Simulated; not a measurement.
Starting structure, Zn over the place (2/4, 2/4) of the surface cell, counted from the highest slab atom, its height relaxed (ZnS, F-43m (No. 216), (1 0 0) face):

```yaml
crystal:
  lattice:
    - [3.78763, 0.00000, 0.00000]
    - [0.00000, 3.78763, 0.00000]
    - [0.00000, 0.00000, 25.69565]
  atoms:
    - { symbol: S, position: [0.00000, 0.50000, 0.33080] }
    - { symbol: Zn, position: [0.50000, 0.50000, 0.38291] }
    - { symbol: S, position: [0.50000, 0.00000, 0.43503] }
    - { symbol: Zn, position: [0.00000, 0.00000, 0.48299] }
    - { symbol: S, position: [0.00000, 0.50000, 0.54049] }
    - { symbol: Zn, position: [0.50000, 0.50000, 0.58878] }
    - { symbol: Zn, position: [0.00000, 0.00000, 0.58956] }
```

Computed with DFT PBEsol, scalar-relativistic, plane waves, PAW. Settings: cutoff 420 eV, Γ-centred mesh 7×7×1 on the computed 7-atom cell, Gaussian smearing of 0.05 eV; no spin polarisation. A dipole correction removes the field between periodic images along c.

Atoms 1, 2, 3, 4, 5, 6 (counted from 1) are held. Atom 7 may move along c only. The cell is fixed. Force threshold 0.02 eV/Å.

Problem. Where does it end?

Solution. The energy falls by 1.055 eV in 8 steps, to:

```xyz
7
Lattice="3.7876 0.0000 0.0000 0.0000 3.7876 0.0000 0.0000 0.0000 25.6956" Properties=species:S:1:pos:R:3 pbc="T T T"
S     0.0000    1.8938    8.5000
Zn    1.8938    1.8938    9.8391
S     1.8938    0.0000   11.1783
Zn    0.0000    0.0000   12.4106
S     0.0000    1.8938   13.8884
Zn    1.8938    1.8938   15.1291
Zn    3.7876    3.7876   16.2065
```

The end is the local minimum or symmetric point that this start leads to.

Cost: 1 run of about 3.8 core-minutes, on Arm Neoverse V2 (shared hosts).